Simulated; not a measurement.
# SiNi3 (Pm-3m): a series of runs

One crystal, SiNi3, is run at these levels: r2SCAN; tasks: single point, equation of state.

Everything below comes from runs of the program. Logs are shortened: lines on timing, memory, paths and dates and some standing lists are left out, and cuts for length are marked.

## 1. Starting point

The structure is cubic, space group Pm-3m (No. 221). The conventional cell has a = 3.542 Å, b = 3.542 Å, c = 3.542 Å, α = 90.00°, β = 90.00°, γ = 90.00°. Ni (site symmetry 4/mmm) has 8 Ni at 2.50 Å and 4 Si at 2.50 Å as nearest neighbours. Around Si (site symmetry m-3m) lie 12 Ni at 2.50 Å.

## 2. Single point, r2SCAN, collinear spin, ferromagnetic start, 10.44 Å³/atom (volume scaled by 0.94)

Input file input.yaml:

```yaml
crystal:
  lattice:
    - [3.4696939971, 0.0, 0.0]
    - [0.0, 3.4696939971, 0.0]
    - [0.0, 0.0, 3.4696939971]
  atoms:
    - { symbol: Ni, position: [0.5, 0.5, 0.0], spin: 1.0 }
    - { symbol: Ni, position: [0.5, 0.0, 0.5], spin: 1.0 }
    - { symbol: Ni, position: [0.0, 0.5, 0.5], spin: 1.0 }
    - { symbol: Si, position: [0.0, 0.0, 0.0] }
hamiltonian:
  xc: r2scan
  pseudopotentials: { kind: paw }
magnetization:
  spin_polarized: true
kpoints:
  mp_grid: { grid: [8, 8, 8] }
scf:
  occupations: { method: fermi_dirac, width: 0.05 }
output:
  forces: true
  stress: true
  eigenvalues: true
```

Potentials or basis: built-in PAW.

Run with:

```console
dft run input.yaml --threads 2 --pin off --max-ram 5632MiB --backend cpu --events-out ev --progress --plain --runs-dir out
```

Standard output:

```text
Warning: RAYON_NUM_THREADS=2 ignored (pool sized by the plan → 2); use --threads N
Engine: dft, aarch64-unknown-linux-gnu
Pseudopotentials: kind: paw
Pseudopotential: Ni, paw, valence charge 18, recommended cutoff 500 eV (meta_gga), Ni.paw
Pseudopotential: Si, paw, valence charge 4, recommended cutoff 500 eV (meta_gga), Si.paw
Functional definition: r2SCAN
  parameter k0 = 0.174
  parameter k1 = 0.065
  parameter a1 = 4.9479
  exchange = r2scan_x(k0 = k0, k1 = k1, a1 = a1)
  correlation = r2scan_c
Crystal: 4 atoms, lattice volume = 41.771 Å³
Basis set: ecut = 500 eV, 1045 PW (Γ), exchange–correlation on 108×108×108 points (64 copies of the dense FFT grid, shifted against one another)
Bands: 37, of which v1, the nominal top of the filled ones, is band 29 counted from 1 (28 counted from 0)
Symmetry: 48 space group operations
Space group: Pm-3m (ITA 221), of the structure as read, at distance tolerance 3.5e-5 Å
Magnetic group: BNS 221.92 (UNI 1594), of the structure as read, at distance tolerance 3.5e-5 Å
k-points: 35 of 512
Non-local potential: Ni, projectors of the file, l = 0: 3, l = 1: 2, l = 2: 3, l = 3: 1
Non-local potential: Si, projectors of the file, l = 0: 2, l = 1: 2, l = 2: 2
PAW form: soft (Blöchl's): semilocal exchange-correlation on the pseudo side does not see the compensation charge
PAW frozen core: Ni, regenerated for the run's functional (the file was generated under x = pbe(κ = 0.804, μ = 0.2195149727645171), c = pbe(β = 0.06672455060314922))
PAW frozen core: Si, regenerated for the run's functional (the file was generated under x = pbe(κ = 0.804, μ = 0.2195149727645171), c = pbe(β = 0.06672455060314922))
PAW one-centre angular grid: Ni, 590 points (default); XC on 160 Gauss nodes
PAW one-centre angular grid: Si, 302 points (default); XC on 160 Gauss nodes
Initial density: superposition of atomic densities (chi_scale 0.1, normalization cell)
Starting moments: Σ|m| = 3 μB on 3 of 4 sites
Initial wavefunctions: pseudopotential atomic-orbital guess
Functional: x = r2scan, c = r2scan; τ floored in thin density (d = 2e-4 eV/Å³)
iter 1 solved again at ethr=1.97e-3 eV; its pass at ethr=3.10e-3 eV (dr2=1.15e0 eV) is discarded
SCF iter   1: F=—  HF=-18172.669970 eV  |F-HF|=—  |Δ(HF+E_count)|=         —  Δρ=3.76e-2 (↑3.76e-2 ↓3.66e-2)  dr2=9.56e-1  dr2_τ=2.43e-2  dr2_m=1.41e-1  M=2.108 μB ∫|m|=2.553 μB  β_m=1.00  ethr=1.97e-3  ⟨swp⟩=3.8  Hψ=14797  notcnv=0
Mixer restart at iter 1: flushing history
preconditioner: auto → Kerker (q_TF=auto, 2.882 Å⁻¹)  [metal: Δε(μ)=0.038 eV  Ē_g=9.278 eV  σ=0.050 eV  W_gap=0.18  n_scr=18 (ndim 8)  ℏωp=33.5 eV  f_vac=0.000  D(μ)=2.49/eV (n_scr^D=26)]
spin=Collinear: Kerker preconditioning applied to the charge; magnetization (m = ρ↑ − ρ↓) channel mixes plain (no charge-response kernel on spin).
SCF iter   2: F=—  HF=-18172.537715 eV  |F-HF|=—  |Δ(HF+E_count)|=   1.32e-1  Δρ=2.12e-2 (↑1.59e-2 ↓2.12e-2)  dr2=3.35e-1  dr2_τ=2.58e-3  dr2_m=6.01e-3  M=1.946 μB ∫|m|=2.536 μB  β_m=1.00  ethr=1.65e-3  ⟨swp⟩=4.5  Hψ=5361  notcnv=0  defer=15  κ⁻¹=1.0e0(r=1)
SCF iter   3: F=—  HF=-18173.795665 eV  |F-HF|=—  |Δ(HF+E_count)|=    1.26e0  Δρ=2.33e-2 (↑1.43e-2 ↓2.33e-2)  dr2=4.29e-1  dr2_τ=1.28e-3  dr2_m=1.55e-2  M=1.808 μB ∫|m|=2.425 μB  β_m=1.00  ethr=5.77e-4  ⟨swp⟩=2.3  Hψ=3582  notcnv=0  defer=126  κ⁻¹=1.5e-2(r=2)
[... 16 lines left out ...]
SCF iter  19: F=—  HF=-18176.691196 eV  |F-HF|=—  |Δ(HF+E_count)|=   1.54e-7  Δρ=3.16e-5 (↑1.32e-5 ↓3.16e-5)  dr2=8.46e-8  dr2_τ=6.90e-10  dr2_m=1.80e-7  M=0.123 μB ∫|m|=0.186 μB  β_m=1.00  ethr=5.90e-11  ⟨swp⟩=2.3  Hψ=4677  notcnv=0  defer=132  κ⁻¹=8.6e-7(r=8)
SCF iter  20: F=—  HF=-18176.691197 eV  |F-HF|=—  |Δ(HF+E_count)|=   7.09e-7  Δρ=2.46e-5 (↑1.32e-5 ↓2.46e-5)  dr2=3.99e-8  dr2_τ=3.97e-10  dr2_m=1.31e-7  M=0.122 μB ∫|m|=0.186 μB  β_m=1.00  ethr=5.90e-11  ⟨swp⟩=2.1  Hψ=4542  notcnv=0  defer=132  κ⁻¹=1.2e-6(r=8)
SCF iter  21: F=—  HF=-18176.691199 eV  |F-HF|=—  |Δ(HF+E_count)|=   2.28e-6  Δρ=1.56e-5 (↑1.19e-5 ↓1.56e-5)  dr2=1.07e-8  dr2_τ=2.08e-10  dr2_m=7.01e-8  M=0.120 μB ∫|m|=0.182 μB  β_m=1.00  ethr=5.90e-11  ⟨swp⟩=3.1  Hψ=6000  notcnv=0  defer=132  κ⁻¹=1.6e-5(r=8)
SCF iter  22: F=—  HF=-18176.691199 eV  |F-HF|=—  |Δ(HF+E_count)|=   1.12e-7  Δρ=1.65e-5 (↑1.14e-5 ↓1.65e-5)  dr2=1.51e-8  dr2_τ=1.92e-10  dr2_m=7.30e-8  M=0.120 μB ∫|m|=0.182 μB  β_m=1.00  ethr=1.85e-11  ⟨swp⟩=2.1  Hψ=4353  notcnv=0  defer=132  κ⁻¹=8.3e-6(r=8)
SCF iter  23: F=—  HF=-18176.691199 eV  |F-HF|=—  |Δ(HF+E_count)|=   4.21e-8  Δρ=1.77e-5 (↑8.90e-6 ↓1.77e-5)  dr2=2.58e-8  dr2_τ=1.82e-10  dr2_m=6.72e-8  M=0.120 μB ∫|m|=0.182 μB  β_m=1.00  ethr=1.85e-11  ⟨swp⟩=2.1  Hψ=4657  notcnv=0  defer=132  κ⁻¹=2.1e-5(r=8)
SCF iter  24: F=—  HF=-18176.691200 eV  |F-HF|=—  |Δ(HF+E_count)|=   6.95e-7  Δρ=1.34e-5 (↑6.07e-6 ↓1.34e-5)  dr2=1.56e-8  dr2_τ=1.06e-10  dr2_m=3.57e-8  M=0.119 μB ∫|m|=0.179 μB  β_m=1.00  ethr=1.85e-11  ⟨swp⟩=3.0  Hψ=6377  notcnv=0  defer=132  κ⁻¹=3.4e-5(r=8)
SCF iter  25: F=—  HF=-18176.691200 eV  |F-HF|=—  |Δ(HF+E_count)|=   3.76e-7  Δρ=6.45e-6 (↑2.65e-6 ↓6.45e-6)  dr2=6.50e-9  dr2_τ=5.20e-11  dr2_m=6.15e-9  M=0.117 μB ∫|m|=0.177 μB  β_m=1.00  ethr=1.85e-11  ⟨swp⟩=3.1  Hψ=6616  notcnv=0  defer=132  κ⁻¹=2.8e-5(r=8)
SCF iter  26: F=—  HF=-18176.691200 eV  |F-HF|=—  |Δ(HF+E_count)|=   9.92e-8  Δρ=2.85e-6 (↑2.59e-6 ↓2.85e-6)  dr2=4.82e-9  dr2_τ=4.26e-11  dr2_m=7.09e-11  M=0.115 μB ∫|m|=0.174 μB  β_m=1.00  ethr=1.12e-11  ⟨swp⟩=3.1  Hψ=6623  notcnv=0  defer=132  κ⁻¹=7.0e-5(r=8)
SCF iter  27: F=—  HF=-18176.691200 eV  |F-HF|=—  |Δ(HF+E_count)|=   2.17e-8  Δρ=4.66e-6 (↑4.66e-6 ↓1.70e-6)  dr2=2.85e-9  dr2_τ=1.54e-11  dr2_m=3.64e-9  M=0.114 μB ∫|m|=0.172 μB  β_m=1.00  ethr=8.31e-12  ⟨swp⟩=3.2  Hψ=6428  notcnv=0  defer=132  κ⁻¹=1.9e-4(r=8)
SCF iter  28: F=—  HF=-18176.691200 eV  |F-HF|=—  |Δ(HF+E_count)|=   4.11e-8  Δρ=1.07e-6 (↑1.07e-6 ↓5.50e-7)  dr2=1.65e-10  dr2_τ=2.05e-12  dr2_m=2.28e-10  M=0.115 μB ∫|m|=0.174 μB  β_m=1.00  ethr=4.91e-12  ⟨swp⟩=3.1  Hψ=6204  notcnv=0  defer=132  κ⁻¹=1.3e-4(r=8)
SCF iter  29: F=-18176.691200 eV  HF=-18176.691200 eV  |F-HF|=1.06e-10  |Δ(HF+E_count)|=   1.05e-9  Δρ=7.54e-7 (↑7.54e-7 ↓2.07e-7)  dr2=1.61e-10  dr2_τ=5.57e-13  dr2_m=4.32e-11  M=0.115 μB ∫|m|=0.174 μB  ethr=1.00e-12  ⟨swp⟩=8.0  Hψ=11217  notcnv=0
SCF 1 converged in 29 iterations: F = -18176.691200 eV  dr2 = 1.61e-10
this state was not tested for a lower state beside it, because the mixer in use, unlike msr1, does not test its closes by its own steps (another_mixer; see scf.mixing.algorithm and scf.lower_state_search)
SCF converged after 29 iterations
Magnetization: 0.1151 μB (29.0576 up, 28.9424 down)
Absolute magnetization: 0.1737 μB (∫|ρ↑−ρ↓|, with the PAW one-centre terms)
Spin contamination: 0.0009 ħ² per cell (⟨S²⟩ above its minimum at these occupations)
Per-site moments (μB) at R_I (Å): [(0.046316199950930344, 1.0120457135215628), (0.04631619995093097, 1.0120457135215628), (0.04631619995093055, 1.0120457135215628), (-0.004989542447634217, 1.0120457135215628)]
Free energy (F): -18176.691200 eV
Harris-Foulkes:  -18176.691200 eV  (|F-HF|=1.06e-10)
Internal energy: -18176.673331 eV  (E = F + TS)
E sigma→0 (E₀):  -18176.682266 eV
Entropy (-TS):   -0.017869 eV (-4.467 meV/atom)
Fermi energy:    18.014974 eV
--- Per-component energies (eV) ---
  E_band       = -886.517158
  E_kinetic    = 897.478974
  E_local      = -11505.270005  (includes V_loc(G=0)·N_el)
  E_nonlocal   = 1945.708850
  E_hartree    = 4921.932153
  E_xc         = -292.039269
  E_vxc        = -407.716196  (∫ρ·V_xc dr)
  E_paw        = -5454.566243  (= ΣΔE_a)
  E_vpaw       = -1689.372754  (= ΣTr[D̂ρ^β])
  E_aug_tail   = 0.000718  (compensation charges beyond the density's cutoff)
  E_vtau       = 28.787207  (kinetic-family band-sum trace: ∫τ·v_τ [+ j·A + Jᵃ·Aᵃ] dr)
  E_ewald      = -8688.941870
  E_core_change = -0.976639  (= ΣΔE_core)
  E_smearing   = -0.017869  (= −TS)
  E_closure    = -0.000000  (closes the sum)
  Σ components = -18176.691200   (vs F -18176.691200, Δ=0.00e0)
--- Forces (eV/Å), atoms counted from 1 ---
  atom   1  Ni    -0.00000000    -0.00000000    -0.00000000
  atom   2  Ni     0.00000000    -0.00000000     0.00000000
  atom   3  Ni     0.00000000     0.00000000    -0.00000000
  atom   4  Si    -0.00000000     0.00000000    -0.00000000
  max |Σ_I F_I| component: 7.84e-29 eV/Å
--- Stress (GPa, compression-positive) ---
       -1.037204       0.000000       0.000000
        0.000000      -1.037204       0.000000
        0.000000       0.000000      -1.037204
  P = ⅓ Tr σ = -1.0372 GPa (-10.372 kbar)
--- Band table (eV; the first three rows and the last of 70) ---
  k-point 0 ↑: bands = ["-88.9380", "-88.8955", "-88.8955", "-47.9357", "-47.9357", "-47.9357", "-47.8631", "-47.8631", "-47.8631", "-47.7082", "-47.7082", "-47.7082", "5.1987", "12.6591", "13.5504", "13.5504", "14.1234", "14.1234", "14.1234", "16.2991", "16.2991", "16.2991", "16.9594", "16.9594", "16.9594", "17.2282", "17.2282", "17.6135", "17.9936", "17.9936", "17.9936", "23.5496", "24.6717", "24.6717", "29.3869", "29.3869", "29.3869"]
  k-point 1 ↑: bands = ["-88.9366", "-88.8970", "-88.8955", "-47.9321", "-47.9321", "-47.9307", "-47.8642", "-47.8642", "-47.8635", "-47.7139", "-47.7106", "-47.7106", "5.3956", "12.6776", "13.2816", "13.6887", "14.1034", "14.1034", "14.1815", "15.9575", "15.9575", "16.2352", "16.4581", "17.1028", "17.1028", "17.2209", "17.2309", "17.5336", "17.9937", "18.3760", "18.3760", "23.8456", "24.6199", "25.3872", "28.6437", "28.6437", "28.9249"]
  k-point 2 ↑: bands = ["-88.9326", "-88.9009", "-88.8955", "-47.9226", "-47.9226", "-47.9175", "-47.8677", "-47.8677", "-47.8642", "-47.7289", "-47.7167", "-47.7167", "5.9672", "11.9052", "13.2294", "14.0300", "14.0300", "14.0666", "14.3397", "15.6399", "15.6399", "15.9669", "16.0631", "16.9560", "16.9560", "16.9951", "17.1937", "17.3418", "17.9943", "19.4402", "19.4402", "23.9622", "24.4781", "26.7435", "26.7541", "26.7541", "28.9068"]
  k-point 34 ↓: bands = ["-88.8295", "-88.8295", "-88.8295", "-47.8879", "-47.8879", "-47.8879", "-47.8127", "-47.7313", "-47.7313", "-47.7313", "-47.5814", "-47.5814", "9.3163", "13.4191", "13.4191", "13.4191", "13.8526", "13.8526", "13.8526", "15.6526", "15.6526", "15.6526", "16.3571", "16.3571", "16.3571", "16.6681", "16.6681", "17.3831", "17.8320", "17.8320", "17.8320", "19.5430", "22.3609", "22.3609", "22.3609", "35.5676", "35.5676"]
```

It took 26 s on 2 threads of Arm Neoverse V2, shared host; peak memory 0.51 GiB.

What came out:

- Free energy: -18176.6912 eV
- Pressure: -1.0 GPa
- Band gap on the k mesh: none (metal or under the smearing width)
- Net moment: 0.12 μB per cell
- Absolute moment: 0.17 μB per cell
- Site moments: Ni +0.05; Si -0.00 μB

Caveat: the magnetic or orbital state may not be the lowest; the PAW data sets come from PBE, with cores solved anew for the run's functional, which leaves a small shift of forces and pressure; the starting moments weren't kept.

## 3. Single point, r2SCAN, collinear spin, ferromagnetic start, 10.66 Å³/atom (volume scaled by 0.96)

input.yaml, as its differences from that of step 2:

```diff
@@ -2,5 +2,5 @@
   lattice:
-    - [3.4696939971, 0.0, 0.0]
-    - [0.0, 3.4696939971, 0.0]
-    - [0.0, 0.0, 3.4696939971]
+    - [3.4941292669, 0.0, 0.0]
+    - [0.0, 3.4941292669, 0.0]
+    - [0.0, 0.0, 3.4941292669]
   atoms:
```

Potentials or basis: built-in PAW.

Run with:

```console
dft run input.yaml --threads 2 --pin off --max-ram 5632MiB --backend cpu --events-out ev --progress --plain --runs-dir out
```

Run time: 26 s. Hardware: 2 threads of Arm Neoverse V2, shared host; peak memory 0.51 GiB.

It converged, with:

```yaml
Free_energy: -18176.6721 eV
Pressure: -5.7 GPa
Band_gap_on_the_k_mesh: none (metal or under the smearing width)
Net_moment: 0.14 μB per cell
Absolute_moment: 0.21 μB per cell
Site_moments: Ni +0.06; Si -0.01 μB
```

Caveat: the magnetic or orbital state may not be the lowest; the PAW data sets come from PBE, with cores solved anew for the run's functional, which leaves a small shift of forces and pressure; the starting moments weren't kept.

## 4. Single point, r2SCAN, collinear spin, ferromagnetic start, 10.89 Å³/atom (volume scaled by 0.98)

input.yaml, as its differences from that of step 3:

```diff
@@ -2,5 +2,5 @@
   lattice:
-    - [3.4941292669, 0.0, 0.0]
-    - [0.0, 3.4941292669, 0.0]
-    - [0.0, 0.0, 3.4941292669]
+    - [3.5182274716, 0.0, 0.0]
+    - [0.0, 3.5182274716, 0.0]
+    - [0.0, 0.0, 3.5182274716]
   atoms:
```

Run with:

```console
dft run input.yaml --threads 2 --pin off --max-ram 5632MiB --backend cpu --events-out ev --progress --plain --runs-dir out
```

It took 24 s on 2 threads of Arm Neoverse V2, shared host; peak memory 0.51 GiB.

Results (log left out):

```
Free energy            : -18176.6285 eV
Pressure               : -9.9 GPa
Band gap on the k mesh : none (metal or under the smearing width)
Net moment             : 0.16 μB per cell
Absolute moment        : 0.24 μB per cell
Site moments           : Ni +0.06; Si -0.01 μB
```

Caveat: the magnetic or orbital state may not be the lowest; the PAW data sets come from PBE, with cores solved anew for the run's functional, which leaves a small shift of forces and pressure; the starting moments weren't kept.

## 5. Single point, r2SCAN, collinear spin, ferromagnetic start, 11.11 Å³/atom

input.yaml, as its differences from that of step 4:

```diff
@@ -2,5 +2,5 @@
   lattice:
-    - [3.5182274716, 0.0, 0.0]
-    - [0.0, 3.5182274716, 0.0]
-    - [0.0, 0.0, 3.5182274716]
+    - [3.542, 0.0, 0.0]
+    - [0.0, 3.542, 0.0]
+    - [0.0, 0.0, 3.542]
   atoms:
@@ -23 +23,5 @@
   eigenvalues: true
+  write_density: true
+  write_potential: true
+  elf: true
+  volumetric_format: npy
```

Run with:

```console
dft run input.yaml --threads 2 --pin off --max-ram 5632MiB --backend cpu --events-out ev --progress --plain --runs-dir out
```

It took 25 s on 2 threads of Arm Neoverse V2, shared host; peak memory 0.51 GiB.

It converged, with:

```
Free energy            : -18176.5633 eV
Pressure               : -13.6 GPa
Band gap on the k mesh : none (metal or under the smearing width)
Net moment             : 0.17 μB per cell
Absolute moment        : 0.26 μB per cell
Site moments           : Ni +0.07; Si -0.01 μB
```

Caveat: the magnetic or orbital state may not be the lowest; the PAW data sets come from PBE, with cores solved anew for the run's functional, which leaves a small shift of forces and pressure; the starting moments weren't kept.

## 6. Single point, r2SCAN, collinear spin, ferromagnetic start, 11.33 Å³/atom (volume scaled by 1.02)

input.yaml, as its differences from that of step 5:

```diff
@@ -2,5 +2,5 @@
   lattice:
-    - [3.542, 0.0, 0.0]
-    - [0.0, 3.542, 0.0]
-    - [0.0, 0.0, 3.542]
+    - [3.5654576373, 0.0, 0.0]
+    - [0.0, 3.5654576373, 0.0]
+    - [0.0, 0.0, 3.5654576373]
   atoms:
@@ -23,5 +23 @@
   eigenvalues: true
-  write_density: true
-  write_potential: true
-  elf: true
-  volumetric_format: npy
```

Potentials or basis: built-in PAW.

Run with:

```console
dft run input.yaml --threads 2 --pin off --max-ram 5632MiB --backend cpu --events-out ev --progress --plain --runs-dir out
```

It took 21 s on 2 threads of Arm Neoverse V2, shared host; peak memory 0.5 GiB.

Results (log left out):

- Free energy: -18176.4789 eV
- Pressure: -16.8 GPa
- Band gap on the k mesh: none (metal or under the smearing width)
- Net moment: 0.18 μB per cell
- Absolute moment: 0.28 μB per cell
- Site moments: Ni +0.07; Si -0.01 μB

Caveat: the magnetic or orbital state may not be the lowest; the PAW data sets come from PBE, with cores solved anew for the run's functional, which leaves a small shift of forces and pressure; the starting moments weren't kept.

## 7. Single point, r2SCAN, collinear spin, ferromagnetic start, 11.55 Å³/atom (volume scaled by 1.04)

input.yaml, as its differences from that of step 6:

```diff
@@ -2,5 +2,5 @@
   lattice:
-    - [3.5654576373, 0.0, 0.0]
-    - [0.0, 3.5654576373, 0.0]
-    - [0.0, 0.0, 3.5654576373]
+    - [3.5886106083, 0.0, 0.0]
+    - [0.0, 3.5886106083, 0.0]
+    - [0.0, 0.0, 3.5886106083]
   atoms:
```

Run with:

```console
dft run input.yaml --threads 2 --pin off --max-ram 5632MiB --backend cpu --events-out ev --progress --plain --runs-dir out
```

Run time: 24 s. Hardware: 2 threads of Arm Neoverse V2, shared host; peak memory 0.51 GiB.

Results (log left out):

```yaml
Free_energy: -18176.3776 eV
Pressure: -19.6 GPa
Band_gap_on_the_k_mesh: none (metal or under the smearing width)
Net_moment: 0.19 μB per cell
Absolute_moment: 0.29 μB per cell
Site_moments: Ni +0.08; Si -0.01 μB
```

Caveat: the magnetic or orbital state may not be the lowest; the PAW data sets come from PBE, with cores solved anew for the run's functional, which leaves a small shift of forces and pressure; the starting moments weren't kept.

## 8. Single point, r2SCAN, collinear spin, ferromagnetic start, 11.78 Å³/atom (volume scaled by 1.06)

input.yaml, as its differences from that of step 7:

```diff
@@ -2,5 +2,5 @@
   lattice:
-    - [3.5886106083, 0.0, 0.0]
-    - [0.0, 3.5886106083, 0.0]
-    - [0.0, 0.0, 3.5886106083]
+    - [3.611468617, 0.0, 0.0]
+    - [0.0, 3.611468617, 0.0]
+    - [0.0, 0.0, 3.611468617]
   atoms:
@@ -23 +23,5 @@
   eigenvalues: true
+  write_density: true
+  write_potential: true
+  elf: true
+  volumetric_format: npy
```

Run with:

```console
dft run input.yaml --threads 2 --pin off --max-ram 5632MiB --backend cpu --events-out ev --progress --plain --runs-dir out
```

It took 25 s on 2 threads of Arm Neoverse V2, shared host; peak memory 0.52 GiB.

The run converged. Its results:

```
Free energy            : -18176.2617 eV
Pressure               : -22.1 GPa
Band gap on the k mesh : none (metal or under the smearing width)
Net moment             : 0.19 μB per cell
Absolute moment        : 0.31 μB per cell
Site moments           : Ni +0.08; Si -0.01 μB
```

Caveat: the magnetic or orbital state may not be the lowest; the PAW data sets come from PBE, with cores solved anew for the run's functional, which leaves a small shift of forces and pressure; the starting moments weren't kept.

## 9. Equation of state, r2SCAN, collinear spin, ferromagnetic start

Potentials or basis: built-in PAW.

This step only gathers the single runs of the series.

What came out:

| Property | Result |
| --- | --- |
| Equilibrium volume | 10.40 Å³/atom (rough: see the caveat) |
| Bulk modulus | 241 GPa (rough) |

Energy against volume, from the lowest point:
```tsv
volume (Å³/atom)	energy (meV/atom)
10.443	0.00
10.665	4.77
10.887	15.67
11.109	31.97
11.331	53.08
11.554	78.39
11.776	107.38
```

Caveat: the magnetic or orbital state may not be the lowest; the minimum lies near or beyond the end of the volumes run; the PAW data sets were made with another functional, which shifts forces and pressure a little.
